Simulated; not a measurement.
The system is Pa.

```
Pa
1.0
    -1.96250    1.96250    1.61900
     1.96250   -1.96250    1.61900
     1.96250    1.96250   -1.61900
Pa
1
Direct
  0.00000 0.00000 0.00000
```

| Item | Value |
| --- | --- |
| Program | unnamed code |
| Task | relaxation of cell and atoms |
| Functional | RPBE |
| Potentials or basis | all-electron PAW datasets made for the crystal |
| k mesh | 11 × 11 × 11 |
| Occupations | gaussian, width 0.05 eV |
| Spin | no spin polarisation |
| Hubbard terms | Pa f U = 7 eV |

At the start: volume 24.94 Å³/atom.

Where does the relaxation end?

Over 8 steps the energy falls by 240.4 meV/atom and the volume is 29.16 Å³/atom (+16.9 %); space group I4/mmm (No. 139, to 0.05 Å).

The path:
```csv
step,energy change (eV),largest force (eV/Å),volume (Å³)
1,0.0000,0.0000,24.94
2,-0.2322,0.0000,28.35
3,-0.2387,0.0000,28.97
4,-0.2391,0.0000,29.13
5,-0.2392,0.0000,29.14
6,-0.2404,0.0000,29.14
7,-0.2404,0.0000,29.16
8,-0.2404,0.0000,29.16
```

Final structure:
```
CELL_PARAMETERS angstrom
-2.05667 2.05667 1.72316
2.05667 -2.05667 1.72316
2.05667 2.05667 -1.72316
ATOMIC_POSITIONS crystal
Pa 0.00000 0.00000 0.00000
```

Caveat: an open f shell can end in a state above the lowest; the electronic state changed during the relaxation; the volume moved by over 15 %; the volume moved by +17 % from the deposited cell, more than functionals usually miss; U without spin polarisation on a metal has little footing; the U is typed as a test and isn't derived for this compound.

Cost: a run of the RPBE+U cell relaxation behind this needed 45 s (wall time) on 2 threads of Intel Xeon Platinum 8488C (Sapphire Rapids), with a peak memory of 0.48 GiB. Launch command: `dft run input.yaml --threads 2 --pin off --max-ram 5120MiB --backend cpu --events-out ev --progress --plain --runs-dir out`. The host was shared, so the time is rough. The program was a development build.
